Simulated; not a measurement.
# Co3Mo: the effect of fixed moment

Crystal: Co3Mo.

```xyz
8
Lattice="5.1245 0.0000 0.0000 -2.5623 4.4379 0.0000 0.0000 0.0000 4.1125" Properties=species:S:1:pos:R:3 pbc="T T T"
Mo    2.5623    1.4793    3.0844
Mo    0.0000    2.9586    1.0281
Co    1.3116    3.7159    3.0844
Co    3.8739    0.7221    1.0281
Co    0.0000    1.4441    3.0844
Co    1.2506    0.7221    1.0281
Co   -1.3116    3.7159    3.0844
Co    2.5622    2.9938    1.0281
```

Alike in all runs:

```yaml
Program: an electronic-structure code
Task: single point
Functional: PBEsol
Potentials_or_basis: built-in PAW
Cutoff: "420 eV (not typed: the program's choice for these potentials)"
k_mesh: 5 × 5 × 6
Occupations: fermi-dirac, width 0.05 eV
```

| fixed moment | spin | starting moments | energy over the lowest run (meV/atom) | pressure (GPa) | largest force (eV/Å) |
| --- | --- | --- | --- | --- | --- |
| 0 | collinear spin, program default start | - | 0.0 | -14.4 | 0.10 |
| 3.5 | collinear spin, ferromagnetic start | [0.25, 0.25, 0.5, 0.5, 0.5, 0.5, 0.5, 0.5] μB | 14.1 | -12.0 | 0.03 |
| 7 | collinear spin, ferromagnetic start | [0.5, 0.5, 1.0, 1.0, 1.0, 1.0, 1.0, 1.0] μB | 136.3 | -6.0 | 0.03 |
| 10.5 | collinear spin, ferromagnetic start | [0.75, 0.75, 1.5, 1.5, 1.5, 1.5, 1.5, 1.5] μB | 316.8 | 1.9 | 0.15 |
| 14 | collinear spin, ferromagnetic start | [1.0, 1.0, 2.0, 2.0, 2.0, 2.0, 2.0, 2.0] μB | ? | ? | ? |
| 17.5 | collinear spin, ferromagnetic start | [1.25, 1.25, 2.5, 2.5, 2.5, 2.5, 2.5, 2.5] μB | 970.9 | 23.0 | 0.54 |
| 21 | collinear spin, ferromagnetic start | [1.5, 1.5, 3.0, 3.0, 3.0, 3.0, 3.0, 3.0] μB | 1543.9 | 37.4 | 0.89 |
| 28 | collinear spin, ferromagnetic start | [2.0, 2.0, 4.0, 4.0, 4.0, 4.0, 4.0, 4.0] μB | 3781.8 | 80.6 | 1.42 |

What does the run with fixed moment 14 give?

Energy over the lowest run 567.2 meV/atom; pressure 11.3 GPa; largest force 0.26 eV/Å.

Worked out: A parabola through the other rows of the energy over the lowest run, of slope 126 meV/atom per unit of fixed moment there, gives 538.0 meV/atom, against the run's 567.2. A parabola through the other rows of the pressure, of slope 3.32 GPa per unit of fixed moment there, gives 10.6 GPa, against the run's 11.3. A parabola through the other rows of the largest force, of slope 0.0505 eV/Å per unit of fixed moment there, gives 0.33 eV/Å, against the run's 0.26.

Caveats: the total moment is fixed, so each spin has its own Fermi level; the PAW data sets come from PBE, with cores solved anew for the run's functional, which leaves a small shift of forces and pressure; the thresholds are loose for stress; the pressure on the cell as given is tens of GPa (some runs); the starting moments weren't kept (some runs); forces of over 1 eV/Å show positions far from the minimum, so gaps and moduli don't describe the material at rest (some runs).

Time and hardware: 8 timed runs behind this (PBEsol single point; inputs of 8 atoms) took 5.3 to 12 s of wall time each (median 9 s), on 4 threads of Arm Neoverse V1. Launch command: `dft run input.yaml --threads 4 --pin off --max-ram 11264MiB --backend cpu --events-out ev --progress --plain --runs-dir out`. The hosts were shared, and the program was a development build.
